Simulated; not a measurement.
# Field gradients of Na2CaMgP2O8 from run to run

Cell of run 1: a COD entry, its atoms then relaxed with PBE in this cell.

Space group P2_1/c (No. 14); a = 9.1200, b = 5.1980, c = 13.3700 Å, β = 90.78°.

```csv
site,Wyckoff,site symmetry,x,y,z
Na1,4e,1,0.5772,0.2853,0.3873
Na5,4e,1,0.0876,0.7824,0.4136
Ca,4e,1,0.2230,0.3169,0.2484
Mg,4e,1,0.2559,0.2601,0.5036
P17,4e,1,0.4122,0.7773,0.3739
P21,4e,1,0.9221,0.2715,0.3645
O25,4e,1,0.3923,0.6522,0.2707
O29,4e,1,0.9348,0.2004,0.2535
O33,4e,1,0.3326,0.0454,0.3795
O37,4e,1,0.8254,0.5135,0.3789
O41,4e,1,0.0783,0.3220,0.4089
O45,4e,1,0.5779,0.8158,0.3982
O49,4e,1,0.3441,0.5959,0.4527
O53,4e,1,0.8548,0.0381,0.4208
```

One atom of each set is listed.

All runs are DFT with the program (plane waves and PAW, scalar-relativistic unless spin–orbit coupling is named, Γ-centred meshes, Fermi–Dirac smearing where given) in this cell.

Run 1: PBE, atoms relaxed; 420 eV, 3×5×2 k-points, smearing 0.02 eV.
Run 2: r2SCAN, at the relaxed atoms; 500 eV, 3×5×2 k-points, smearing 0.02 eV.
Run 3: PBE, gradients read without the response of the cores, at the relaxed atoms; 420 eV, 3×5×2 k-points, smearing 0.02 eV.

| run | O37 V_zz (η) | O45 V_zz (η) | O49 V_zz (η) | O53 V_zz (η) |
| --- | --- | --- | --- | --- |
| 1 | 8.81 (0.14) | 8.92 (0.10) | 8.82 (0.04) | 8.79 (0.16) |
| 2 | ? | ? | ? | ? |
| 3 | 9.08 (0.14) | 9.20 (0.10) | 9.09 (0.04) | 9.06 (0.16) |

V_zz in 10²¹ V/m²; 4 of the 14 sets of like atoms are followed.

Q: Estimate the row of run 2.

A: O37: 8.95 (0.14); O45: 9.04 (0.11); O49: 8.93 (0.05); O53: 8.95 (0.14). It lies nearest to run 3, from whose tensors on these sites it differs by 0.17 at most (largest principal value of the difference, on O37). Taken one at a time, the response of the cores moves the tensors on these sites by up to 0.28 (largest principal value of the change, on O45), the functional (r2SCAN with its higher cutoff) by 0.18 (O37).

In run 2 the atoms aren't at the calculated equilibrium (largest force 0.57 eV/Å).

Run times: 3 timed runs behind this (inputs of 56 atoms) needed 50 s to 4.5 min of wall time each, on 4 threads of AMD EPYC 7R43 (Zen 3). Launch command: `dft run input.yaml --threads 4 --pin off --max-ram 8192MiB --backend cpu --events-out ev --progress --plain --runs-dir out`. The hosts were shared, so the times are rough. The program was a development build.
